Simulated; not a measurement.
# How much do the gradients of Sr4Al6WO16 depend on the method?

Cell: a COD entry, its atoms then relaxed with PBE in this cell.

Space group I-43m (No. 217); a = 9.4200 Å.

| site | Wyckoff | site symmetry | x | y | z |
| --- | --- | --- | --- | --- | --- |
| Sr | 8c | .3m | 0.2423 | 0.2423 | 0.2423 |
| Al | 12d | -4.. | 0.2500 | 0.5000 | 0.0000 |
| W | 2a | -43m | 0.0000 | 0.0000 | 0.0000 |
| O12 | 24g | ..m | 0.1607 | 0.4918 | 0.1607 |
| O24 | 8c | .3m | 0.3908 | 0.3908 | 0.3908 |

One atom of each set is listed; the run and its k-mesh use a cell of 27 atoms with edges of 8.16, 8.16, 8.16 Å.

First run. The numbers come from a DFT calculation (PBE, plane waves and PAW, scalar-relativistic, 420 eV cutoff, Γ-centred 4×4×4 k-points, Fermi–Dirac smearing 0.02 eV).

```
site  V_zz (10²¹ V/m²)     η
  Sr              8.98  0.00
  Al              1.89  0.00
 O12              2.27  0.72
 O24              0.95  0.00
```

Second run. The same atoms and settings, except that spin–orbit coupling is included (fully relativistic PAW files).

Problem. Given the first result, estimate the second.

Solution. 

| site | V_zz | η | change of V_zz |
| --- | --- | --- | --- |
| Sr | 8.98 | 0.00 | 0.00 |
| Al | 1.89 | 0.00 | 0.00 |
| O12 | 2.27 | 0.72 | 0.00 |
| O24 | 0.97 | 0.00 | +0.02 |

No V_zz moves by more than 0.02. In per cent, |V_zz| changes by 0 on Sr, 0 on Al, 0 to +2 on O (all sites that start above 0.5). Sites without a gradient aren't listed.

At this cell the PBE pressure is 6 GPa, so with PBE the cell would grow if it were relaxed. The database positions were far from equilibrium, so the relaxed structure may not be the compound's real one.

Time and hardware: of two timed runs behind this (inputs of 27 atoms), the shorter took 2.4 min of wall time and the longer 6.1 min, on one thread of Intel Xeon Platinum 8488C (Sapphire Rapids). Launch command: `dft run input.yaml --threads 1 --pin off --max-ram 3072MiB --backend cpu --events-out ev --progress --plain --runs-dir out`. The hosts were shared, so the times are rough. The program was a development build.
